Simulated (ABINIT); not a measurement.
# TaRu (Pm-3m) in ABINIT: convergence with cutoff

Aim: find how far cutoff must go before the results for TaRu settle, at LDA. This setting moves, with any that are tied to it; all else stays.

Everything below comes from runs of ABINIT 10.8.3 (patched build). Logs are shortened: lines on timing, memory, paths and dates and some standing lists are left out, and cuts for length are marked. The log counts tension as positive stress, the text compression.

**1. Starting point**

Symmetry: Pm-3m, No. 221, cubic system. The conventional cell has a = 3.187 Å, b = 3.187 Å, c = 3.187 Å, α = 90.00°, β = 90.00°, γ = 90.00°. Ta (site symmetry m-3m) has 8 Ru at 2.76 Å as nearest neighbours. Ru (site symmetry m-3m) has 8 Ta at 2.76 Å as nearest neighbours.

**2. With cutoff 7.5 Ha**

run.abi reads:

```
# Pseudopotentials
pp_dirpath "./"
pseudos "Ta.LDA_PW-JTH.xml, Ru.LDA_PW-JTH.xml"

# Structure
acell 6.0225571592 6.0225571592 6.0225571592
rprim
     1.0000000000     0.0000000000     0.0000000000
     0.0000000000     1.0000000000     0.0000000000
     0.0000000000     0.0000000000     1.0000000000
ntypat 2
znucl 73 44
natom 2
typat 1 2
xred
     0.5000000000     0.5000000000     0.5000000000
     0.0000000000     0.0000000000     0.0000000000

# Plane-wave basis
ecut 7.5
pawecutdg 52.4

# k points
kptopt 1
ngkpt 8 8 8
nshiftk 1
shiftk 0.0 0.0 0.0

# Exchange and correlation
ixc 7

# Bands and occupations
nband 19
occopt 7
tsmear 0.1 eV

# SCF cycle
nstep 100
tolvrs 1.0e-9

# Output
iomode 3
prtwf 0
prtden 0
prteig 0
prtebands 0
enunit 1
```

Potentials or basis: JTH PAW LDA v2.0.

On the command line:

```console
> abinit run.abi > log 2>&1
```

Run time: 5.5 s. Hardware: 1 thread of Arm Neoverse V2, shared host; peak memory 0.09 GiB.

Results (log left out):

| Item | Value |
| --- | --- |
| Free energy | -4218.2257 eV |
| Band gap on the k mesh | none (metal or under the smearing width) |
| Valence electrons inside the program's atomic spheres | Ta 10.54; Ru 13.74 |

**3. With cutoff 9.5 Ha**

run.abi: that of step 2 with these lines changed.

```diff
@@ -19,3 +19,3 @@
 # Plane-wave basis
-ecut 7.5
+ecut 9.5
 pawecutdg 52.4
```

Potentials or basis: JTH PAW LDA v2.0.

On the command line:

```console
> abinit run.abi > log 2>&1
```

Wall time 7.3 s (1 thread of Arm Neoverse V2, shared host); peak memory 0.09 GiB.

It converged, with:

| Property | Result |
| --- | --- |
| Free energy | -4222.4413 eV |
| Band gap on the k mesh | none (metal or under the smearing width) |
| Valence electrons inside the program's atomic spheres | Ta 10.53; Ru 13.73 |

**4. With cutoff 11.5 Ha**

run.abi: that of step 3 with these lines changed.

```diff
@@ -19,3 +19,3 @@
 # Plane-wave basis
-ecut 9.5
+ecut 11.5
 pawecutdg 52.4
```

On the command line:

```console
> abinit run.abi > log 2>&1
```

Run time: 8.7 s. Hardware: 1 thread of Arm Neoverse V2, shared host; peak memory 0.09 GiB.

Results (log left out):

| Quantity | Value |
| --- | --- |
| Free energy | -4222.9716 eV |
| Band gap on the k mesh | none (metal or under the smearing width) |
| Valence electrons inside the program's atomic spheres | Ta 10.53; Ru 13.72 |

**5. With cutoff 13.5 Ha**

run.abi: that of step 4 with these lines changed.

```diff
@@ -19,3 +19,3 @@
 # Plane-wave basis
-ecut 11.5
+ecut 13.5
 pawecutdg 52.4
```

On the command line:

```console
> abinit run.abi > log 2>&1
```

Wall time 12 s (1 thread of Arm Neoverse V2, shared host); peak memory 0.09 GiB.

Results (log left out):

* Free energy: -4223.0713 eV
* Band gap on the k mesh: none (metal or under the smearing width)
* Valence electrons inside the program's atomic spheres: Ta 10.53; Ru 13.72

**6. With cutoff 16 Ha**

run.abi: that of step 5 with these lines changed.

```diff
@@ -19,3 +19,3 @@
 # Plane-wave basis
-ecut 13.5
+ecut 16.0
 pawecutdg 52.4
```

Potentials or basis: JTH PAW LDA v2.0.

On the command line:

```console
> abinit run.abi > log 2>&1
```

Run time: 16 s. Hardware: 1 thread of Arm Neoverse V2, shared host; peak memory 0.09 GiB.

The run converged. Its results:

```
Free energy                                           : -4223.1298 eV
Band gap on the k mesh                                : none (metal or under the smearing width)
Valence electrons inside the program's atomic spheres : Ta 10.53; Ru 13.72
```

**7. With cutoff 19 Ha**

run.abi: that of step 6 with these lines changed.

```diff
@@ -19,3 +19,3 @@
 # Plane-wave basis
-ecut 16.0
+ecut 19.0
 pawecutdg 52.4
```

On the command line:

```console
> abinit run.abi > log 2>&1
```

It took 18 s on 1 thread of Arm Neoverse V2, shared host; peak memory 0.1 GiB.

It converged, with:

```yaml
Free_energy: -4223.1436 eV
Pressure: -16.0 GPa
Band_gap_on_the_k_mesh: none (metal or under the smearing width)
Valence_electrons_inside_the_program's_atomic_spheres: Ta 10.53; Ru 13.72
```

**8. With cutoff 22 Ha**

run.abi: that of step 7 with these lines changed.

```diff
@@ -19,3 +19,3 @@
 # Plane-wave basis
-ecut 19.0
+ecut 22.0
 pawecutdg 52.4
```

On the command line:

```console
> abinit run.abi > log 2>&1
```

It took 24 s on 1 thread of Arm Neoverse V2, shared host; peak memory 0.1 GiB.

It converged, with:

```yaml
Free_energy: -4223.1550 eV
Pressure: -16.2 GPa
Band_gap_on_the_k_mesh: none (metal or under the smearing width)
Valence_electrons_inside_the_program's_atomic_spheres: Ta 10.53; Ru 13.72
```

**9. With cutoff 25.5 Ha**

run.abi: that of step 8 with these lines changed.

```diff
@@ -19,3 +19,3 @@
 # Plane-wave basis
-ecut 22.0
+ecut 25.5
 pawecutdg 52.4
```

Potentials or basis: JTH PAW LDA v2.0.

On the command line:

```console
> abinit run.abi > log 2>&1
```

Run time: 30 s. Hardware: 1 thread of Arm Neoverse V2, shared host; peak memory 0.11 GiB.

Results (log left out):

```yaml
Free_energy: -4223.1664 eV
Pressure: -16.0 GPa
Band_gap_on_the_k_mesh: none (metal or under the smearing width)
Valence_electrons_inside_the_program's_atomic_spheres: Ta 10.53; Ru 13.72
```

**10. With cutoff 30.5 Ha**

run.abi: that of step 9 with these lines changed.

```diff
@@ -19,3 +19,3 @@
 # Plane-wave basis
-ecut 25.5
+ecut 30.5
 pawecutdg 52.4
```

Potentials or basis: JTH PAW LDA v2.0.

On the command line:

```console
> abinit run.abi > log 2>&1
```

run.abo:

```text
.Version 10.8.3 of ABINIT
 Symmetries : space group Pm -3 m (#221); Bravais cP (primitive cubic)
================================================================================
 Values of the parameters that define the memory need of the present run
     intxc =       0    ionmov =       0      iscf =      17    lmnmax =      18
     lnmax =       6     mgfft =      30  mpssoang =       3    mqgrid =    3001
     natom =       2  nloc_mem =       2    nspden =       1   nspinor =       1
    nsppol =       1      nsym =      48    n1xccc =       1    ntypat =       2
    occopt =       7   xclevel =       1
       mpw =        1783          nfft =       27000          nkpt =          35
 PAW method is used; the additional fine FFT grid is defined by:
   mgfftf=        40    nfftf =     64000
================================================================================
================================================================================

--------------------------------------------------------------------------------
------------- Echo of variables that govern the present computation ------------
--------------------------------------------------------------------------------
 -outvars: echo values of preprocessed input variables --------
            acell      6.0225571592E+00  6.0225571592E+00  6.0225571592E+00 Bohr
              amu      1.80947900E+02  1.01070000E+02
             ecut      3.05000000E+01 Hartree
           enunit           1
              ixc           7
         kptrlatt        8    0    0      0    8    0      0    0    8
          kptrlen      4.81804573E+01
            natom           2
            nband          19
            ngfft          30      30      30
          ngfftdg          40      40      40
             nkpt          35
            nstep         100
             nsym          48
           ntypat           2
           occopt           7
        pawecutdg      5.24000000E+01 Hartree
           prtden           0
        prtebands           0
           prteig           0
            prtwf           0
          spgroup         221
           tolvrs      1.00000000E-09
           tsmear      3.67493222E-03 Hartree
            typat      1  2
           useylm           1
           xangst      1.5934999989E+00  1.5934999989E+00  1.5934999989E+00
                       0.0000000000E+00  0.0000000000E+00  0.0000000000E+00
            xcart      3.0112785796E+00  3.0112785796E+00  3.0112785796E+00
                       0.0000000000E+00  0.0000000000E+00  0.0000000000E+00
             xred      5.0000000000E-01  5.0000000000E-01  5.0000000000E-01
                       0.0000000000E+00  0.0000000000E+00  0.0000000000E+00
            znucl       73.00000   44.00000

================================================================================

 chkinp: Checking input parameters for consistency.

================================================================================
== DATASET  1 ==================================================================

--- !DatasetInfo
iteration_state: {dtset: 1, }
dimensions: {natom: 2, nkpt: 35, mband: 19, nsppol: 1, nspinor: 1, nspden: 1, mpw: 1783, }
cutoff_energies: {ecut:  30.5, pawecutdg:  52.4, }
[... 115 lines left out ...]
 Mean square residual over all n,k,spin=   85.117E-08; max=  17.299E-05
 reduced coordinates (array xred) for    2 atoms
       0.500000000000      0.500000000000      0.500000000000
       0.000000000000      0.000000000000      0.000000000000
 rms dE/dt=  0.0000E+00; max dE/dt=  0.0000E+00; dE/dt below (all hartree)
    1       0.000000000000      0.000000000000      0.000000000000
    2       0.000000000000      0.000000000000      0.000000000000

 cartesian coordinates (angstrom) at end:
    1      1.59349999892363     1.59349999892363     1.59349999892363
    2      0.00000000000000     0.00000000000000     0.00000000000000

 cartesian forces (hartree/bohr) at end:
    1     -0.00000000000000    -0.00000000000000    -0.00000000000000
    2     -0.00000000000000    -0.00000000000000    -0.00000000000000
 frms,max,avg= 0.0000000E+00 0.0000000E+00   0.000E+00  0.000E+00  0.000E+00 h/b

 cartesian forces (eV/Angstrom) at end:
    1     -0.00000000000000    -0.00000000000000    -0.00000000000000
    2     -0.00000000000000    -0.00000000000000    -0.00000000000000
 frms,max,avg= 0.0000000E+00 0.0000000E+00   0.000E+00  0.000E+00  0.000E+00 e/A
 length scales=  6.022557159200  6.022557159200  6.022557159200 bohr
              =  3.186999997847  3.186999997847  3.186999997847 angstroms
 Fermi (or HOMO) energy (eV) =   7.38762   Average Vxc (eV)= -12.90151
 Eigenvalues (   eV  ) for nkpt=  35  k points:
 kpt#   1, nband= 19, wtk=  0.00195, kpt=  0.0000  0.0000  0.0000 (reduced coord)
 -65.58608  -61.30986  -35.62835  -35.62835  -35.62835  -27.61503  -27.61503  -27.61503
  -1.38059    1.59691    1.59691    5.06598    5.06598    5.06598    8.35864    8.35864
  11.34718   11.34718   11.34718
 prteigrs : prtvol=0 or 1, do not print more k-points.

--- !EnergyTerms
iteration_state     : {dtset: 1, }
comment             : Components of total free energy in Hartree
kinetic             :  1.74618360120005E+01
hartree             :  2.37458959145032E+01
xc                  : -1.19713629535756E+01
Ewald energy        : -1.27807570075052E+02
psp_core            :  1.42232794444024E+01
local_psp           : -6.10617428718210E+01
PAW spherical_terms : -9.78833729352800E+00
internal            : -1.55198001823071E+02
'-kT*entropy'       : -6.64919372049666E-04
total_energy        : -1.55198666742443E+02
total_energy_eV     : -4.22317086558989E+03
...

--- !EnergyTermsDC
iteration_state     : {dtset: 1, }
comment             : '"Double-counting" decomposition of free energy'
band_energy         : -2.14384289153211E+01
Ewald energy        : -1.27807570075052E+02
psp_core            :  1.42232794444024E+01
xc_dc               : -2.65910490688087E+01
PAW spherical_terms :  6.41576902588843E+00
internal            : -1.55197999588891E+02
'-kT*entropy'       : -6.64919372049666E-04
total_energy_dc     : -1.55198664508263E+02
total_energy_dc_eV  : -4.22317080479477E+03
...

--- !EnergyTermsWithPAWCore
iteration_state     : {dtset: 1, }
comment             : 'Components of total free energy, including PAW core contributions'
Total energy        : -2.01224265074536E+04
Total energy DC     : -2.01224265052194E+04
Total energy (eV)   : -5.47559119900685E+05
Total energy DC (eV): -5.47559119839890E+05
...

 Cartesian components of stress tensor (hartree/bohr^3)
  sigma(1 1)=  5.43970356E-04  sigma(3 2)=  0.00000000E+00
  sigma(2 2)=  5.43970356E-04  sigma(3 1)=  0.00000000E+00
  sigma(3 3)=  5.43970356E-04  sigma(2 1)=  0.00000000E+00

-Cartesian components of stress tensor (GPa)         [Pressure= -1.6004E+01 GPa]
- sigma(1 1)=  1.60041604E+01  sigma(3 2)=  0.00000000E+00
- sigma(2 2)=  1.60041604E+01  sigma(3 1)=  0.00000000E+00
- sigma(3 3)=  1.60041604E+01  sigma(2 1)=  0.00000000E+00

== END DATASET(S) ==============================================================
================================================================================

 -outvars: echo values of variables after computation  --------
            acell      6.0225571592E+00  6.0225571592E+00  6.0225571592E+00 Bohr
           etotal     -1.5519866451E+02
            fcart     -0.0000000000E+00 -0.0000000000E+00 -0.0000000000E+00
                      -0.0000000000E+00 -0.0000000000E+00 -0.0000000000E+00
           strten      5.4397035600E-04  5.4397035600E-04  5.4397035600E-04
                       0.0000000000E+00  0.0000000000E+00  0.0000000000E+00
           xangst      1.5934999989E+00  1.5934999989E+00  1.5934999989E+00
                       0.0000000000E+00  0.0000000000E+00  0.0000000000E+00
             xred      5.0000000000E-01  5.0000000000E-01  5.0000000000E-01
                       0.0000000000E+00  0.0000000000E+00  0.0000000000E+00
 Calculation completed.
```

It took 32 s on 1 thread of Arm Neoverse V2, shared host; peak memory 0.12 GiB.

What came out:

```yaml
Free_energy: -4223.1708 eV
Pressure: -16.0 GPa
Band_gap_on_the_k_mesh: none (metal or under the smearing width)
Valence_electrons_inside_the_program's_atomic_spheres: Ta 10.53; Ru 13.72
```

**11. The series at a glance**

```
 cutoff  energy less the tightest run, at zero smearing (meV/atom)  SCF cycles  CPU time (s)  peak memory (GiB)
 7.5 Ha                                                    2472.56          16           5.5               0.09
 9.5 Ha                                                     364.67          16           7.3               0.09
11.5 Ha                                                      99.59          15           8.7               0.09
13.5 Ha                                                      49.77          19            12               0.09
  16 Ha                                                      20.50          17            16               0.09
  19 Ha                                                      13.61          17            18                0.1
  22 Ha                                                       7.92          17            24                0.1
25.5 Ha                                                       2.18          16            30               0.11
30.5 Ha                                                       0.00          15            32               0.12
```

Not settled before the last step: the energy (to 1 meV/atom). The tightest run that finished is the yardstick and may itself not be fully converged.

Caveats: so large a pressure means that the cell lies far from this level's equilibrium, or that cutoff or potentials fall short.
